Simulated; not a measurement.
SiC₂N₄ (Pn-3m), an elastic constant from a strain scan

Method: DFT PBE, scalar-relativistic, plane waves, PAW. Settings: plane waves to 420 eV, k-mesh 4×4×4 (Γ-centred), Gaussian smearing 0.05 eV. No spin polarisation. Energies are free energies at this smearing, counted from the undisturbed cell; pressure is positive in compression.

Zero of the scan (relaxed at this level; it needn't be the usual structure):

```yaml
crystal:
  lattice:
    - [6.68629, 0.00000, 0.00000]
    - [0.00000, 6.68629, 0.00000]
    - [0.00000, 0.00000, 6.68629]
  atoms:
    - { symbol: Si, position: [0.00000, 0.00000, 0.00000] }
    - { symbol: Si, position: [0.50000, 0.50000, 0.50000] }
    - { symbol: C, position: [0.75000, 0.75000, 0.75000] }
    - { symbol: C, position: [0.75000, 0.25000, 0.25000] }
    - { symbol: C, position: [0.25000, 0.25000, 0.75000] }
    - { symbol: C, position: [0.25000, 0.75000, 0.25000] }
    - { symbol: N, position: [0.85436, 0.85436, 0.85436] }
    - { symbol: N, position: [0.64564, 0.35436, 0.35436] }
    - { symbol: N, position: [0.14564, 0.14564, 0.85436] }
    - { symbol: N, position: [0.35436, 0.64564, 0.35436] }
    - { symbol: N, position: [0.85436, 0.14564, 0.14564] }
    - { symbol: N, position: [0.64564, 0.64564, 0.64564] }
    - { symbol: N, position: [0.14564, 0.85436, 0.14564] }
    - { symbol: N, position: [0.35436, 0.35436, 0.64564] }
```

The cell is strained by ε times the Voigt pattern (1, 0, 0, 0, 0, 0) (xx, yy, zz, yz, xz, xy; engineering shear) with fractional coordinates fixed. The cell holds 14 atoms in V0 = 298.92 Å³. The stress column is τ = (1/V0) dE/dε, got from the stress tensor σ (compression positive) at each point as −det(1 + εP) σ : P(1 + εP)⁻¹, with P the pattern as a tensor.

| ε | ΔE (meV/atom) | τ (GPa) |
| --- | --- | --- |
| -0.0200 | 3.462 | -2.582 |
| -0.0150 | 1.943 | -1.936 |
| -0.0100 | 0.885 | -1.291 |
| -0.0050 | 0.231 | -0.648 |
| 0.0000 | 0.000 | -0.010 |
| 0.0050 | 0.198 | 0.626 |
| 0.0100 | 0.818 | 1.258 |
| 0.0150 | 1.887 | 1.888 |
| 0.0175 | 2.574 | 2.202 |
| 0.0200 | ? | ? |

Question: Which combination of elastic constants does this scan measure, and how large is it?

Answer: For small ε, τ = τ0 + Kε with K = pᵀCp, which for this pattern is C11 in the cubic axes. The parabola through τ at ε = -0.0050, 0 and 0.0050 has slope K = 127 GPa at zero. The energies per cell, E = NΔE, of the same two points give K = 2[E(ε₊)/ε₊ − E(ε₋)/ε₋]/[(ε₊ − ε₋)V0] = 129 GPa, in agreement. These are clamped-ion values.

Question: Predict the withheld row at ε = 0.0200 from the harmonic law, and compare.

Answer: ΔE = V0(τ0 ε + Kε²/2)/N = 3.370 meV/atom and τ = 2.54 GPa. The calculation gives 3.352 meV/atom and 2.52 GPa, a miss of 0.5 % of the harmonic energy, so the harmonic law still holds here.

Forces appear on the atoms along this scan, and letting them relax would lower the energy and soften the response.

Cost: 10 runs of about 4.2 core-minutes in all, on Intel Xeon Processor @ 2.70GHz (shared hosts).